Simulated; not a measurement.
# Relativistic treatment of AgCl

```
Ag Cl
1.0
     0.00000    2.77266    2.77266
     2.77266    0.00000    2.77266
     2.77266    2.77266    0.00000
Ag Cl
1 1
Cartesian
  0.0000 0.0000 0.0000
  2.7727 2.7727 2.7727
```

Atom numbers follow the list: Ag1, Cl2.

Conventional cell: a = 5.545 Å, b = 5.545 Å, c = 5.545 Å, α = 90.00°, β = 90.00°, γ = 90.00°. Around Ag (atom 1) lie 6 Cl at 2.77 Å. Cl (atom 2) has 6 Ag at 2.77 Å as nearest neighbours.

The cell is the one relaxed in the Materials Project (mp-22922), not relaxed further here; entries there can be hypothetical.

One fixed cell is solved with r²SCAN by LAPW (all electrons) under different relativistic treatments. Pressure is positive in compression.

The runs use a Γ-centred 9×9×9 k mesh, Fermi–Dirac smearing of 0.01 eV, basis error target 0.5 meV/atom, no spin polarisation.

| setting | P (GPa) | gap on the k mesh (eV) |
| --- | --- | --- |
| scalar-relativistic | 0.00 | 1.52 |
| non-relativistic | ? | ? |
| scalar-relativistic, inner shells corrected to Dirac | 0.01 | 1.53 |

(1) What belongs in the row "non-relativistic", column "gap on the k mesh (eV)"?

(2) Fill in "P (GPa)" for the row "non-relativistic".

## Answers

(1) 2.32.

(2) 1.89.

Cost: 3 timed runs behind this (inputs of 2 atoms) took 12 to 15 s of wall time each, on one thread of Intel Xeon Platinum 8259CL (Skylake/Cascade Lake), where recorded. Some hosts were shared, so the times are rough. The program was a development build.
